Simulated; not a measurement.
Sr₂P₇Br — coordination and Sr-87 quadrupole coupling

Cell: a computed structure from the Materials Project (it need not be an observed phase), taken as it stands.

```cif
data_Sr2P7Br
_symmetry_space_group_name_H-M 'P2_13'
_symmetry_Int_Tables_number 198
_cell_length_a 9.8898
_cell_length_b 9.8898
_cell_length_c 9.8898
_cell_angle_alpha 90.000
_cell_angle_beta 90.000
_cell_angle_gamma 90.000
loop_
_atom_site_label
_atom_site_type_symbol
_atom_site_symmetry_multiplicity
_atom_site_Wyckoff_symbol
_atom_site_fract_x
_atom_site_fract_y
_atom_site_fract_z
Sr1 Sr 4 a 0.6475 0.1475 0.3525
Sr5 Sr 4 a 0.9134 0.4134 0.0866
P9 P 4 a 0.4632 0.9632 0.5368
P13 P 12 b 0.2180 0.9441 0.1194
P25 P 12 b 0.2017 0.8872 0.7308
Br Br 4 a 0.0967 0.5967 0.9033
```

One atom of each set is listed.

Computed with an electronic-structure code: DFT, PBE, plane waves and PAW, scalar-relativistic, 420 eV cutoff, Γ-centred 3×3×3 k-points, Fermi–Dirac smearing 0.05 eV.

Q(Sr-87) = 305.0 mb.

Task: Rank these Sr sites by |C_Q|, smallest first.
A. Sr5: 1 Br at 3.14 Å, 12 P at 3.14–3.40 Å
B. Sr1: 7 P at 3.16–3.67 Å, 3 Br at 3.53 Å

Result: A (13.1 MHz, η = 0.00), B (32.4 MHz, η = 0.00).

An axis of threefold or higher order runs through Sr5 and Sr1, so V_zz lies along it and η is zero. Like point charges on the first shell alone (each adding as 1/d³) would put Sr5 above Sr1: the covalent part of each bond and the atoms beyond the first shell count as well.

The largest force is 0.3 eV/Å, so the atoms aren't at the calculated equilibrium and relaxing them would move these values. Without spin–orbit coupling (the program notes it for Sr) the gradients can shift by some per cent, and by up to a factor of two, as the program warns.

The run behind this (40 atoms in its input) needed 3.1 min of wall time on one thread of Arm Neoverse V1. Command: `dft run input.yaml --threads 1 --pin off --max-ram 2560MiB --backend cpu --events-out ev --progress --plain --runs-dir out`. The host was shared, so the time is rough. The program was a development build.
